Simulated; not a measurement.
# Cs₂Se: energy along a strain

Cs₂Se, P-3m1, a = 5.402 Å, c = 6.086 Å. The structure is a Materials Project entry; whether it is the stable form wasn't checked. The program: PBEsol, PAW, 420 eV, Γ-centred 6×6×6 mesh on 3 atoms, Gaussian smearing 0.05 eV; no spin polarisation. Cell vectors (Å): 5.402 0.000 0.000; -2.701 4.678 0.000; 0.000 0.000 6.086. The cell is strained by x per cent times the pattern (1 0 0 0 0 0) in the order xx yy zz yz xz xy (engineering shears), with fractional coordinates held. y is the free energy over the start, V0 = 51.262 Å³/atom.

```tsv
x (%)	y (meV/atom)
-6.00	?
-3.00	3.79
0.00	0.00
1.50	0.87
4.50	7.40
6.00	12.78
```

Problem. Fit y = c2 x² + c3 x³ to the other rows, get the stiffness along the pattern, and predict the missing energy.

Solution. Least squares on the rows shown. y = 0.39877 x² − 0.0073146 x³. The clamped-ion stiffness p·C·p = 2 × 3.988 eV × 160.2 / 51.262 Å³ = 25 GPa, which is C11 in these axes. At x = -6.00 the fit asked for gives 15.94 meV/atom. The run gave 16.08 meV/atom, so the fit is 0.14 meV/atom too low, a small miss on the scale of the series. The form still works here, 33 % of the fitted range beyond its end.

Timing: 6 of the runs behind this (PBEsol single point; inputs of 3 atoms) needed 6.6 to 15 s of wall time each (median 13 s), on one thread (processor not recorded). The program was a development build.
